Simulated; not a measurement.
ZrOs: pressure against volume

ZrOs, Pm-3m, a = 3.282 Å. The structure is a COD entry; whether it is the stable form wasn't checked. The program: PBE, PAW, 420 eV, Γ-centred 14×14×14 mesh on 2 atoms, Gaussian smearing 0.10 eV; no spin polarisation. Symmetry fixes shape and atoms, so the cell is only scaled; pressure is positive in compression.

```tsv
V (Å³/atom)	P (GPa)
15.558	?
16.089	24.05
16.619	14.80
17.149	6.82
17.680	-0.01
18.210	-5.82
18.741	-10.76
19.448	-16.24
```

**Question.** Take V0 = 17.680 Å³/atom, count pressures from its P0 = -0.01 GPa, fit the third-order Birch–Murnaghan form to the other rows, and predict the missing pressure.

**Answer.** With the Eulerian strain f = ½[(V0/V)^(2/3) − 1] and y = (P − P0)/[3f(1 + 2f)^(5/2)], the form is the line y = B0 + 1.5 B0 (B0′ − 4) f. Rows (f, y): 0.03244, 211.3; 0.02106, 211.4; 0.01027, 210.7; -0.00975, 208.7; -0.01905, 207.3; -0.03078, 206.0. Means f = 0.0006983, y = 209.23; Σ(Δf)² = 0.003004, ΣΔfΔy = 0.2693; the slope is their ratio. y = 209.2 + 89.65 f GPa, so B0 = 209.2 GPa and B0′ = 4 + 2 × (89.65)/(3 × 209.2) = 4.29. At V = 15.558, f = 0.04449, y = 213.19 and P = 35.20 GPa. The run gave 34.78 GPa, so the fit is 0.42 GPa too high, 0.82 % of the span of the series, against an rms of 0.04 GPa on the fitted rows. The row lies outside the fitted range. The points of y bend away from a line: a fourth-order term fitted to them gives P = 34.92 GPa at this row's volume (the line 35.20, the run 34.78).

Spin–orbit coupling is left out, which can shift energies with elements as heavy as these.

Wall times with 2 atoms in the input, where recorded: PBE single point (7 runs), 1.7 to 2.4 s each on one thread (processor not recorded); PBE cell relaxation, 21 s on one thread of Arm Neoverse V1. Launch command: `dft run input.yaml --threads 1 --pin off --max-ram 2560MiB --backend cpu --events-out ev --progress --plain --runs-dir out`. The times give a sense of scale, and aren't a controlled comparison. Some hosts were shared, so the times are rough. The program was a development build.
